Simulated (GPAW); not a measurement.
# MoW (Cmmm) in GPAW: convergence with k mesh

Aim: find how far k mesh must go before the results for MoW settle, at LDA. This setting moves, with any that are tied to it; all else stays.

Everything below comes from runs of GPAW 26.7.0. Logs are shortened: lines on timing, memory, paths and dates and some standing lists are left out, and cuts for length are marked. The log counts tension as positive stress, the text compression.

## (1) The structure

The structure is orthorhombic, space group Cmmm (No. 65). The conventional cell has a = 3.159 Å, b = 4.469 Å, c = 4.487 Å, α = 90.00°, β = 90.00°, γ = 90.00°. W (site symmetry mmm) is surrounded by 4 W at 2.74 Å and 4 Mo at 2.74 Å. Mo (site symmetry mmm) is surrounded by 4 Mo at 2.74 Å and 4 W at 2.74 Å.

The cell comes from a database or a generator and needn't be the stable form of this composition.

## (2) With k mesh 2 × 2 × 2

Input file run.py:

```python
from ase import Atoms
from ase.dft.bandgap import bandgap
from ase.io import write
from ase.units import GPa
from gpaw import GPAW, PW

atoms = Atoms(['W', 'Mo'],
              cell=[[1.5792827, -2.23429939, 0.0],
                    [1.5792827, 2.23429939, 0.0],
                    [0.0, 0.0, 4.48659404]],
              scaled_positions=[[0.5, 0.5, 0.5],
                                [0.0, 0.0, 0.0]],
              pbc=True)

calc = GPAW(mode=PW(600),
            xc='LDA',
            kpts={'size': (2, 2, 2), 'gamma': True},
            occupations={'name': 'fermi-dirac', 'width': 0.05},
            nbands=27,
            convergence={'density': 1e-05, 'energy': 1e-05},
            maxiter=100,
            txt='gpaw.txt')
atoms.calc = calc
energy = atoms.get_potential_energy()
forces = atoms.get_forces()
stress = atoms.get_stress()
calc.write('gs.gpw')
write('result.traj', atoms)
print(f'Energy: {energy:.6f} eV')
print('Forces (eV/A):')
print(forces.round(4))
print('Stress (GPa):', (stress / GPa).round(3))
print('Fermi level:', round(calc.get_fermi_level(), 4), 'eV')
print(f'Gap: {bandgap(calc)[0]:.4f} eV, direct: {bandgap(calc, direct=True)[0]:.4f} eV')
```

Potentials or basis: the program's PAW data sets (release 1.2.1) made for this functional, pw.

Command:

```bash
> OMP_NUM_THREADS=1 python run.py
```

Wall time 10 s (1 thread of Intel Xeon at 2.50GHz (Skylake/Cascade Lake), shared host); peak memory 0.15 GiB.

What came out:

* Free energy: -24.9864 eV
* Pressure: -15.5 GPa
* Band gap on the k mesh: none (metal or under the smearing width)

## (3) With k mesh 3 × 3 × 2

Edit run.py of step 2 so:

```diff
@@ -16,3 +16,3 @@
             xc='LDA',
-            kpts={'size': (2, 2, 2), 'gamma': True},
+            kpts={'size': (3, 3, 2), 'gamma': True},
             occupations={'name': 'fermi-dirac', 'width': 0.05},
```

Potentials or basis: the program's PAW data sets (release 1.2.1) made for this functional, pw.

Command:

```bash
> OMP_NUM_THREADS=1 python run.py
```

Wall time 13 s (1 thread of Intel Xeon at 2.50GHz (Skylake/Cascade Lake), shared host); peak memory 0.15 GiB.

What came out:

```yaml
Free_energy: -25.0441 eV
Pressure: -9.1 GPa
Band_gap_on_the_k_mesh: none (metal or under the smearing width)
```

## (4) With k mesh 4 × 4 × 3

Edit run.py of step 3 so:

```diff
@@ -16,3 +16,3 @@
             xc='LDA',
-            kpts={'size': (3, 3, 2), 'gamma': True},
+            kpts={'size': (4, 4, 3), 'gamma': True},
             occupations={'name': 'fermi-dirac', 'width': 0.05},
```

Command:

```bash
> OMP_NUM_THREADS=1 python run.py
```

Run time: 16 s. Hardware: 1 thread of Intel Xeon at 2.50GHz (Skylake/Cascade Lake), shared host; peak memory 0.15 GiB.

What came out:

```yaml
Free_energy: -25.1774 eV
Pressure: -12.6 GPa
Band_gap_on_the_k_mesh: none (metal or under the smearing width)
```

## (5) With k mesh 5 × 5 × 3

Edit run.py of step 4 so:

```diff
@@ -16,3 +16,3 @@
             xc='LDA',
-            kpts={'size': (4, 4, 3), 'gamma': True},
+            kpts={'size': (5, 5, 3), 'gamma': True},
             occupations={'name': 'fermi-dirac', 'width': 0.05},
```

Command:

```bash
> OMP_NUM_THREADS=1 python run.py
```

It took 17 s on 1 thread of Intel Xeon at 2.50GHz (Skylake/Cascade Lake), shared host; peak memory 0.15 GiB.

The run converged. Its results:

```
Free energy            : -25.3132 eV
Pressure               : -11.2 GPa
Band gap on the k mesh : none (metal or under the smearing width)
```

## (6) With k mesh 7 × 7 × 4

Edit run.py of step 5 so:

```diff
@@ -16,3 +16,3 @@
             xc='LDA',
-            kpts={'size': (5, 5, 3), 'gamma': True},
+            kpts={'size': (7, 7, 4), 'gamma': True},
             occupations={'name': 'fermi-dirac', 'width': 0.05},
```

Potentials or basis: the program's PAW data sets (release 1.2.1) made for this functional, pw.

Command:

```bash
> OMP_NUM_THREADS=1 python run.py
```

Run time: 46 s. Hardware: 1 thread of Intel Xeon at 2.50GHz (Skylake/Cascade Lake), shared host; peak memory 0.17 GiB.

The run converged. Its results:

```yaml
Free_energy: -25.2818 eV
Pressure: -12.1 GPa
Band_gap_on_the_k_mesh: none (metal or under the smearing width)
```

## (7) With k mesh 8 × 8 × 5

Edit run.py of step 6 so:

```diff
@@ -16,3 +16,3 @@
             xc='LDA',
-            kpts={'size': (7, 7, 4), 'gamma': True},
+            kpts={'size': (8, 8, 5), 'gamma': True},
             occupations={'name': 'fermi-dirac', 'width': 0.05},
```

Command:

```bash
> OMP_NUM_THREADS=1 python run.py
```

It took 54 s on 1 thread of Intel Xeon at 2.50GHz (Skylake/Cascade Lake), shared host; peak memory 0.18 GiB.

It converged, with:

```
Free energy            : -25.2989 eV
Pressure               : -11.7 GPa
Band gap on the k mesh : none (metal or under the smearing width)
```

## (8) With k mesh 9 × 9 × 6

Edit run.py of step 7 so:

```diff
@@ -16,3 +16,3 @@
             xc='LDA',
-            kpts={'size': (8, 8, 5), 'gamma': True},
+            kpts={'size': (9, 9, 6), 'gamma': True},
             occupations={'name': 'fermi-dirac', 'width': 0.05},
```

Command:

```bash
> OMP_NUM_THREADS=1 python run.py
```

Wall time 93 s (1 thread of Intel Xeon at 2.50GHz (Skylake/Cascade Lake), shared host); peak memory 0.2 GiB.

It converged, with:

- Free energy: -25.3112 eV
- Pressure: -12.0 GPa
- Band gap on the k mesh: none (metal or under the smearing width)

## (9) With k mesh 11 × 11 × 7

Edit run.py of step 8 so:

```diff
@@ -16,3 +16,3 @@
             xc='LDA',
-            kpts={'size': (9, 9, 6), 'gamma': True},
+            kpts={'size': (11, 11, 7), 'gamma': True},
             occupations={'name': 'fermi-dirac', 'width': 0.05},
```

Potentials or basis: the program's PAW data sets (release 1.2.1) made for this functional, pw.

Command:

```bash
> OMP_NUM_THREADS=1 python run.py
```

It took 2 min on 1 thread of Intel Xeon at 2.50GHz (Skylake/Cascade Lake), shared host; peak memory 0.23 GiB.

It converged, with:

| Property | Result |
| --- | --- |
| Free energy | -25.2801 eV |
| Pressure | -11.5 GPa |
| Band gap on the k mesh | none (metal or under the smearing width) |

## (10) With k mesh 14 × 14 × 8

Edit run.py of step 9 so:

```diff
@@ -16,3 +16,3 @@
             xc='LDA',
-            kpts={'size': (11, 11, 7), 'gamma': True},
+            kpts={'size': (14, 14, 8), 'gamma': True},
             occupations={'name': 'fermi-dirac', 'width': 0.05},
```

Potentials or basis: the program's PAW data sets (release 1.2.1) made for this functional, pw.

Command:

```bash
> OMP_NUM_THREADS=1 python run.py
```

gpaw.txt:

```text
__  _  _
 | _ |_)|_||  |
 |__||  | ||/\| - 26.7.0

Input parameters:
  mode=PW(ecut=600.0),
  convergence={'density': 1e-05, 'energy': 1e-05},
  kpts=MonkhorstPack(size=(14, 14, 8), gamma=True),
  maxiter=100,
  nbands=27,
  occupations=Occupations(name='fermi-dirac', width=0.05),
  xc=XC(name='LDA')

Diagonalizing LCAO Hamiltonian
Converting LCAO to pw mode

           W

       Mo

Atoms  # Å, Bohr magnetons
|   | symbol |        x |        y |        z |    initial magnetic moments |
|---|--------|----------|----------|----------|-----------------------------|
| 0 |      W | 1.579283 | 0.000000 | 2.243297 | ( 0.0000,  0.0000,  0.0000) |
| 1 |     Mo | 0.000000 | 0.000000 | 0.000000 | ( 0.0000,  0.0000,  0.0000) |

Unit cell  # Å
| periodic |        x |         y |        z |  lengths |     angles |
|----------|----------|-----------|----------|----------|------------|
|      yes | 1.579283 | -2.234299 | 0.000000 | 2.736097 |  90.000000 |
|      yes | 1.579283 |  2.234299 | 0.000000 | 2.736097 |  90.000000 |
|      yes | 0.000000 |  0.000000 | 4.486594 | 4.486594 | 109.491928 |

Number of symmetries: 8
Symmetry operations  # r_c * U_cc + t_c -> r_c
|   | kind |            matrix            |
|---|------|------------------------------|
| 0 |  E   |  1, 0, 0,  0, 1, 0,  0, 0, 1 |
| 1 |  σ   |  1, 0, 0,  0, 1, 0,  0, 0,-1 |
| 2 |  σ   |  0, 1, 0,  1, 0, 0,  0, 0, 1 |
| 3 |  C2  |  0, 1, 0,  1, 0, 0,  0, 0,-1 |
| 4 |  σ   |  0,-1, 0, -1, 0, 0,  0, 0, 1 |
| 5 |  C2  |  0,-1, 0, -1, 0, 0,  0, 0,-1 |
| 6 |  C2  | -1, 0, 0,  0,-1, 0,  0, 0, 1 |
| 7 |  i   | -1, 0, 0,  0,-1, 0,  0, 0,-1 |

BZ-sampling:
  Number of BZ points: 1568
  Number of IBZ points: 285

  Monkhorst-Pack size: [14, 14, 8]
  Monkhorst-Pack shift: [0.03571428571428571, 0.03571428571428571, 0.0625]

K-points  # in reciprocal-cell coordinates
|     |                                coordinates |     weight |
|-----|--------------------------------------------|------------|
|   0 | (  0.00000000,   0.00000000,   0.00000000) | 0.00063776 |
[... 86 lines left out ...]
Reference energy: -548535.919251  # eV

eigensolver:
  PPCG
  Converge bands: occupied
  niter=2

density mixing:
  MSR1-Mixer
  Pratt-step length: 0.05
  Maximum mixing coefficient: 0.75
  Old densities: 10
  SVD Regularization: 0.005
  Good broyden scale: 1.0
  Trust region scale: 1.0
  Backstep threshold: 4.0
  History deletion threshold: 6.0
  Fourier metric: weight=20.0, sigma=0.015

occupation numbers:
  Fermi-Dirac:
    width: 0.0500  # eV

poisson solver:
  ecut: 4800.0  # eV

xc functional:
  name: None

convergence criteria:
- Maximum integral of absolute [dens]ity change: 1e-05 electrons / valence electron
- Maximum [total energy] change in last 3 cyles: 1e-05 eV / valence electron
- Maximum integral of absolute [eigenst]ate change: 4e-08 eV^2 / valence electron
maximum number of iterations: 100

SCF iterations
|iter     | |      energy | eigst |  dens |
|---------|-|-------------|-------|-------|
|iter:   1| |  -27.028617 | +0.19 |       |
|iter:   2| |  -26.470331 | -2.32 | -1.05 |
|iter:   3| |  -25.459589 | -1.77 | -1.11 |
|iter:   4| |  -25.289540 | -2.18 | -1.47 |
|iter:   5| |  -25.288817 | -4.12 | -2.06 |
|iter:   6| |  -25.288739 | -4.52 | -2.35 |
|iter:   7| |  -25.288648c| -5.69 | -3.15 |
|iter:   8| |  -25.288646c| -7.05 | -3.81 |
|iter:   9| |  -25.288646c| -8.45c| -4.38 |
|iter:  10| |  -25.288646c| -8.64c| -5.07c|

Converged in 10 steps
Energy contributions relative to reference atoms: (reference = -548535.919251)

Energy contributions:
  Kinetic:         -11.009532
  Coulomb:           3.350545
  Zero:             -0.269432
  External:          0.000000
  Xc:              -17.354373
  Entropy:          -0.011709
  Spinorbit:         0.000000
  ----------------------------
  Free energy:     -25.294501
  Extrapolated:    -25.288646

dipole moment: (-11.848357, 0.000000, -16.830036)  # |e|*Ang

Fermi level: 13.725
Eigenvalues  # (at kpt = [0.000, 0.000, 0.000])
| band index |      eig [eV] | occ [0-2] |
|------------|---------------|-----------|
|          0 |       -60.215 |     2.000 |
|        ... |               |           |
|          6 |       -21.101 |     2.000 |
|          7 |       -20.924 |     2.000 |
|          8 |         5.139 |     2.000 |
|          9 |         8.100 |     2.000 |
|         10 |        10.240 |     2.000 |
|         11 |        12.342 |     2.000 |
[... 8 lines left out ...]
|         20 |        24.864 |     0.000 |
|         21 |        25.616 |     0.000 |
|        ... |               |           |
|         26 |        36.367 |     0.000 |

No gap
No difference between direct/indirect transitions

Forces  # eV/Ang
|        x |       y |       z |
|----------|---------|---------|
|  0.00000 | 0.00000 | 0.00000 |  # W    0
| -0.00000 | 0.00000 | 0.00000 |  # Mo   1

Stress tensor  # eV/Ang^3
|        x |        y |        z |
|----------|----------|----------|
| 0.073458 | 0.000000 | 0.000000 |
| 0.000000 | 0.072100 | 0.000000 |
| 0.000000 | 0.000000 | 0.076903 |

# Writing to gs.gpw (mode='')
```

stdout:

```text
Energy: -25.288646 eV
Forces (eV/A):
[[ 0.  0.  0.]
 [-0.  0.  0.]]
Stress (GPa): [11.769 11.552 12.321  0.     0.     0.   ]
Fermi level: 13.7255 eV
Gap: 0.0000 eV, direct: 0.0000 eV
```

Wall time 3.9 min (1 thread of Intel Xeon at 2.50GHz (Skylake/Cascade Lake), shared host); peak memory 0.33 GiB.

Results:

```
Free energy            : -25.2945 eV
Pressure               : -11.9 GPa
Band gap on the k mesh : none (metal or under the smearing width)
```

## (11) Summary

```tsv
k mesh	energy less the tightest run, at zero smearing (meV/atom)	pressure (GPa)	SCF cycles	CPU time (s)	peak memory (GiB)
2 × 2 × 2	162.04	-15.52	13	10	0.15
3 × 3 × 2	123.02	-9.14	10	13	0.15
4 × 4 × 3	59.42	-12.57	11	16	0.15
5 × 5 × 3	-9.59	-11.25	11	17	0.15
7 × 7 × 4	6.58	-12.15	10	46	0.17
8 × 8 × 5	-3.21	-11.67	10	54	0.18
9 × 9 × 6	-8.19	-12.02	10	93	0.2
11 × 11 × 7	7.43	-11.49	10	120	0.23
14 × 14 × 8	0.00	-11.88	10	230	0.33
```

Not settled before the last step: the energy (to 1 meV/atom), the pressure (to 0.1 GPa). Meshes of other sizes hit other points, so gaps and Fermi surfaces needn't settle smoothly. The tightest run that finished is the yardstick and may itself not be fully converged.
